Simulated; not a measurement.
Ta2Se:

```xyz
6
Lattice="3.3750 0.0000 0.0000 0.0000 3.3750 0.0000 0.0000 0.0000 9.8320" Properties=species:S:1:pos:R:3 pbc="T T T"
Ta    0.0000    1.6875    9.0690
Ta    1.6875    0.0000    0.7630
Ta    0.0000    1.6875    2.4059
Ta    1.6875    0.0000    7.4261
Se    0.0000    1.6875    6.2286
Se    1.6875    0.0000    3.6034
```

Base run:

```yaml
Program: an electronic-structure code
Functional: PBEsol
Potentials_or_basis: built-in PAW
Cutoff: 420 eV
Density_cutoff: 1680 eV
k_mesh: 8 × 8 × 3
Occupations: fermi-dirac, width 0.05 eV
Spin: no spin polarisation
Hubbard_terms: Ta d U = 8 eV
```

Its results: band gap on the k mesh none (metal or under the smearing width); pressure 12.3 GPa; largest force 1.869 eV/Å.

Q: The run is repeated on the same cell with these changes: hubbard terms from Ta d U = 8 eV to Ta d U = 6 eV. What comes out?

A: Band gap on the k mesh none (metal or under the smearing width); pressure 3.8 GPa; largest force 1.009 eV/Å.

Caveats: U without spin polarisation on a metal has little footing; the PAW data sets come from PBE, with cores solved anew for the run's functional, which leaves a small shift of forces and pressure; forces of over 1 eV/Å show positions far from the minimum, so gaps and moduli don't describe the material at rest.

Not every run made on this cell is shown here.

Time and hardware: of two timed runs behind this (PBEsol+U band structure; inputs of 6 atoms), the shorter needed 46 s of wall time and the longer 48 s, on 2 threads of Intel Xeon at 2.5 GHz (Skylake/Cascade Lake). Launch command: `dft run input.yaml --threads 2 --pin off --max-ram 5632MiB --backend cpu --events-out ev --progress --plain --runs-dir out`. The hosts were shared, so the times are rough. The program was a development build.
